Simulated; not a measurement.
**Work and stress of cleavage in Au**

Theory: DFT PBE, scalar-relativistic, plane waves, PAW. Cutoff 420 eV, Γ-centred 23×23×4 k-points, Gaussian smearing of 0.15 eV. Spin–orbit coupling is left out, which can shift energies with elements as heavy as these. No spin polarisation. Energies are free energies at this smearing, counted from the undisturbed cell; pressure is positive in compression.

Zero of the scan (relaxed at this level):

```
Au
1.0
     2.07904   -2.07904    0.00000
     2.07904    0.00000   -2.07904
     8.31616    8.31616    8.31616
Au
6
Direct
  0.66667 0.66667 0.08332
  0.00000 0.00000 0.91665
  0.33333 0.33333 0.24998
  0.66667 0.66667 0.58332
  0.00000 0.00000 0.41665
  0.33333 0.33333 0.74998
```

The cut lies on the cell's a–b face, a (1 1 1) plane (indices in the standard cell, whose axes needn't be the Cartesian ones shown) of area 7.49 Å², between layers 2.40 Å apart. Vector c is lengthened by d along the normal with the atoms' Cartesian places fixed: one unrelaxed cut a cell. The traction is positive where the two halves pull on each other.

```
d (Å) energy (J/m²) traction (GPa)
 0.00           0.00            -0.1
 0.50           0.44            11.8
 1.00           0.94             7.5
 2.00           1.34             1.7
 3.00           1.42             0.3
 6.00           1.44             0.0
```

Problem. What are the work of separation and the cleavage stress, and do they fit the universal binding curve?

Solution. The energy levels off near W ≈ 1.44 J/m² (the traction is down to 0.0 GPa), the energy of the two unrelaxed faces, 0.72 J/m² each on average. The largest sampled traction is 11.8 GPa at d = 0.50 Å, and a parabola through it and its two neighbours peaks at σ_max ≈ 12.2 GPa, d ≈ 0.62 Å. The curve E = W[1 − (1 + d/ℓ)exp(−d/ℓ)] peaks in traction at d = ℓ with σ_max = W/(eℓ); with 1 J/m² per Å = 10 GPa this W and σ_max give ℓ = 0.43 Å. A parabola through that curve at the same three d peaks at 0.62 Å, against 0.62 Å here, a fair fit. Real crystals break at far lower stress, because cracks concentrate it, and on the plane of lowest W, which needn't be this one.

The cut is rigid; relaxing the faces lowers these energies and usually the stresses.

In a metal these slopes depend on the k mesh and the smearing.

Cost: 6 runs of about 9.5 core-minutes in all, on Arm Neoverse V1 (shared hosts).